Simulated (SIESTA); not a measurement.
**Mn in SIESTA: the effect of fixed moment**

The system is Mn.

```
Mn
1.0
     2.48365    0.00000    0.00000
    -1.24182    2.15090    0.00000
     0.00000    0.00000    4.02620
Mn
2
Direct
  0.33333 0.66667 0.25000
  0.66667 0.33333 0.75000
```

This isn't the form of Mn at room conditions, which is a 58-atom cubic cell.

Alike in all runs:

- Program: SIESTA 5.4.2
- Task: single point
- Functional: PBE
- Potentials or basis: PseudoDojo 0.4 standard (PBE files)
- Basis: DZP (energy shift 0.003 Ry; two zetas on semicore shells)
- Grid cutoff: 800 Ry
- Energy shift: 0.003 Ry
- k mesh: 12 × 12 × 7
- Occupations: fermi-dirac, width 0.05 eV
- Spin: collinear spin, ferromagnetic start
- Starting moments: [4.0, 4.0] μB

```tsv
fixed moment	energy over the lowest run (meV/atom)	pressure (GPa)
2	0.0	6.6
4	307.9	27.8
6	708.5	60.1
8	1615.4	105.3
10	?	?
```

Q: What does the run with fixed moment 10 give?

A: Energy over the lowest run 4236.2 meV/atom; pressure 176.8 GPa.

Worked out: A parabola through the other rows of the energy over the lowest run, of slope 637 meV/atom per unit of fixed moment there, extrapolates to 2718.4 meV/atom, against the run's 4236.2. A parabola through the other rows of the pressure, of slope 31.4 GPa per unit of fixed moment there, extrapolates to 162.1 GPa, against the run's 176.8.

Caveats: short orbitals over semicore shells can move pressures by several GPa; the basis of atomic orbitals isn't converged, which shifts pressures, moduli and gaps; the total moment is fixed, so each spin has its own Fermi level; the moment is held away from its start (some runs); the pressure on the cell as given is tens of GPa (some runs).

Cost: 5 timed runs behind this (PBE single point; inputs of 2 atoms) took 77 s to 1.8 min of wall time each (median 84 s), on one thread of AMD EPYC 9R45 (Zen 5). The hosts were shared with other jobs.
